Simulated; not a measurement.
**InHg (R-3m) under several functionals**

Plane-wave DFT with scalar-relativistic PAW potentials. The same structure was relaxed (cell and atoms, symmetry kept) in separate runs at each level. No spin polarisation.

```csv
level,cutoff (eV),k mesh,V (Å³/atom),a (Å),c (Å)
LDA,420,12×12×12,23.476,3.549,12.914
r2SCAN,500,15×15×15,25.836,3.730,12.865
PBE,420,15×15×15,27.335,3.771,13.319
```

Q: Where does PBE+D3(BJ) (420 eV, k mesh 12×12×12) fall?

A: V (Å³/atom) 25.301, a (Å) 3.603, c (Å) 13.507. Its volume is between those of LDA and r2SCAN. The usual order of volumes, LDA < PBE, holds here (23.476, 27.335 Å³/atom). As a rule LDA overbinds; PBE's gradient term for exchange weakens bonds. Adding D3 to PBE changes the volume by -7.4 %; the term is attractive, so it pulls cells in. In metals the pairwise form ignores screening by the conduction electrons and often pulls in too far. r2SCAN lies 5.5 % under PBE in volume.

Spin–orbit coupling is left out, which can shift energies with elements as heavy as these.

Wall times with 2 atoms in the input: PBE cell relaxation, 21 s; LDA cell relaxation, 44 s; PBE+D3(BJ) cell relaxation, 45 s; r2SCAN cell relaxation, 5.8 min. They ran on one thread of Arm Neoverse V2 (where recorded). Each time covers all that its run computed. Some hosts were shared with other jobs. The program was a development build.
